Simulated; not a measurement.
Runs of the program on CaSi2. It takes space group R-3m (No. 166, trigonal). The conventional cell has a = 3.838 Å, b = 3.838 Å, c = 15.836 Å, α = 90.00°, β = 90.00°, γ = 120.00°. Around Ca (site symmetry -3m) lie 8 Si at 3.10 to 3.12 Å. Si (site symmetry 3m) has 3 Si at 2.41 Å as nearest neighbours. The cell is a database's computed one.

| task | level | cell | k mesh | smearing | atoms under strain | gap on the mesh (eV) | pressure (GPa) | relaxed volume (Å³/atom) | largest force (eV/Å) |
| --- | --- | --- | --- | --- | --- | --- | --- | --- | --- |
| relaxation of cell and atoms | BLYP+D3(BJ) | relaxed | 8 × 8 × 8 | fermi-dirac 0.05 eV | - | - | 0.0 | 21.37 | - |
| relaxation of cell and atoms | BLYP+D4 | relaxed | 8 × 8 × 8 | fermi-dirac 0.05 eV | - | - | 0.0 | (a) | 0.01 |
| phonons | LDA | as given | 6 × 6 × 6 | fermi-dirac 0.05 eV | - | none | - | - | - |
| single point | PBE | as given | 8 × 8 × 8 | gaussian 0.029 eV | - | none | 0.4 | - | 0.12 |
| single point | PBE | as given | 8 × 8 × 8 | gaussian 0.03 eV | - | none | 0.4 | - | 0.12 |
| elastic constants | LDA | as given | 6 × 6 × 6 | fermi-dirac 0.05 eV | relaxed | none | -3.3 | - | - |

Alike in all rows: potentials or basis built-in PAW; no spin polarisation; cutoff (eV) 420.

Q: Fill in the values left out.

A: (a) 22.13.

Caveats: the PAW data sets come from PBE, with cores solved anew for the run's functional, which leaves a small shift of forces and pressure (some runs); the plane-wave basis is chosen anew once the cell has moved, so the energies of steps on either side of that aren't comparable (some runs); the cell is more than 3 GPa from zero pressure, which shifts response properties (some runs); elastic constants of metals need much finer meshes, so these are rough (some runs).

A gap of «none» marks a metal or a gap under the smearing width.

Wall time of the runs: PBE single point (2 runs, 3 atoms), 0.87 to 1.2 s each; BLYP+D4 cell relaxation (3 atoms), 3.3 s; BLYP+D3(BJ) cell relaxation (3 atoms), 4.4 s; LDA phonon run, 9.4 s; LDA elastic-constant run (3 atoms), 15 s. They ran on 2 threads of Intel Xeon 6975P-C (Granite Rapids). Launch command: `dft run input.yaml --threads 2 --pin off --max-ram 5632MiB --backend cpu --events-out ev --progress --plain --runs-dir out`. This isn't a like-for-like benchmark. The hosts were shared, so the times are rough. The program was a development build.
